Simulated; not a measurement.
Ca2Pb, space group Fm-3m, a run that restarts from a saved state

Computed with an electronic-structure code, Python API.

The script reads `ca2pb.xyz`:
```text
3
Lattice="0.0 3.80157348 3.80157348 3.80157348 0.0 3.80157348 3.80157348 3.80157348 0.0" Properties=species:S:1:pos:R:3 pbc="T T T"
Ca    5.70236022    5.70236022    5.70236022
Ca    1.90078674    1.90078674    1.90078674
Pb    0.00000000    0.00000000    0.00000000
```

Typed at the interpreter:
```pycon
>>> import warnings
>>> import dft as az
>>> warnings.simplefilter("ignore", az.DeckWarning)
>>> structure = az.Crystal.from_extxyz("ca2pb.xyz")
>>> structure.resolved().sites[-1]
Site(symbol='Pb', position=(0.0, 0.0, 0.0), moment=None, axis=None, held=None, saved=None)
>>> calc = (
...     structure.calculation()
...     .basis(18 * az.Ha)
...     .functional("lda")
...     .initial_density(normalization="atom")
...     .accuracy("medium")
...     .occupations(az.OccupationsMethod.FERMI_DIRAC, width=0.15)
...     .scf(tolerance=1e-05, max_iterations=200, extra_bands=4)
... )
>>> coarse = calc.kpoints(*(3, 3, 3)).checkpoint(write="ground.run").run(threads=1).report

>>> warm = calc.kpoints(*(5, 5, 5)).checkpoint(read="ground.run").run(threads=1).report
>>> cold = calc.kpoints(*(5, 5, 5)).run(threads=1).report
>>> for label, data in (("coarse", coarse), ("fine, from the saved density", warm), ("fine, fresh start", cold)):
...     print(f"{label:30s} F = {data['free_energy_ev']:.5f} eV  iterations {data['n_iterations']}")
...
coarse                         F = -15149.20117 eV  iterations 6
fine, from the saved density   F = -15149.31504 eV  iterations 4
fine, fresh start              F = -15149.31504 eV  iterations 6
```

The settings weren't tested for convergence. A Fermi-Dirac width this large means warm electrons, whose thermal share enters the free energy. Spin-orbit coupling, which matters for elements this heavy, is left out. The structure comes from a database of computed cells and needn't be a stable or known phase. The whole script took 3 s on 1 thread of Arm Neoverse V2, with other jobs on the host, peak memory 0.38 GiB.

(Lines on the test bed's own set-up are left out of the output.)
